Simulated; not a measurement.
A run of the program is set up as follows.

input.yaml

```yaml
crystal:
  lattice:
    - [3.88551, 0.0, 0.0]
    - [0.0, 3.88551, 0.0]
    - [0.0, 0.0, 7.3489]
  atoms:
    - { symbol: Bi, position: [0.0, 0.5, 0.67096] }
    - { symbol: Bi, position: [0.5, 0.0, 0.32904] }
    - { symbol: Cl, position: [0.5, 0.0, 0.8528] }
    - { symbol: Cl, position: [0.0, 0.5, 0.1472] }
    - { symbol: O, position: [0.5, 0.5, 0.5] }
    - { symbol: O, position: [0.0, 0.0, 0.5] }
hamiltonian:
  xc: pbe
  pseudopotentials: { kind: paw }
  dispersion: d3bj
kpoints:
  mp_grid: { grid: [7, 7, 4] }
scf:
  occupations: { method: fermi_dirac, width: 0.05 }
output:
  forces: true
  stress: true
  eigenvalues: true
relax:
  f_tol: 0.01
  max_steps: 40
  cell: { stress_tol: 0.05 }
```

Potentials or basis: built-in PAW.

Command:

```bash
$ dft run input.yaml --threads 2 --pin off --max-ram 5632MiB --backend cpu --events-out ev --progress --plain --runs-dir out
```

Task: Predict the space group after relaxing (to 0.05 Å).

Result: P4/nmm (No. 129).

Task: Estimate the relaxed cell.

Result: a = 3.906 Å, b = 3.906 Å, c = 7.351 Å, α = 90.00°, β = 90.00°, γ = 90.00°.

Task: Predict the relaxed volume.

Result: 18.69 Å³/atom.

Final structure:
```xyz
6
Lattice="3.9057 0.0000 0.0000 0.0000 3.9057 0.0000 0.0000 0.0000 7.3510" Properties=species:S:1:pos:R:3 pbc="T T T"
Bi    0.0000    1.9529    4.9459
Bi    1.9529    0.0000    2.4051
Cl    1.9529    0.0000    6.2759
Cl    0.0000    1.9529    1.0751
O     1.9529    1.9529    3.6755
O     0.0000    0.0000    3.6755
```

Caveat: odd divisions of the mesh miss points on the zone boundary, where band edges often lie, so the gap on the mesh can be too wide; spin-orbit coupling is left out, which as a rule narrows the gap of such compounds by several tenths of an eV.

The cell as given is a measured one (18.49 Å³/atom); PBE+D3(BJ) puts the equilibrium volume +1.1 % from it, thermal expansion not counted.

Time and hardware: the PBE+D3(BJ) cell relaxation behind this (6 atoms in its input) took 26 s (wall time) on 2 threads of Intel Xeon Platinum 8375C (Ice Lake), with a peak memory of 0.51 GiB. The host was shared, so the time is rough. The program was a development build.
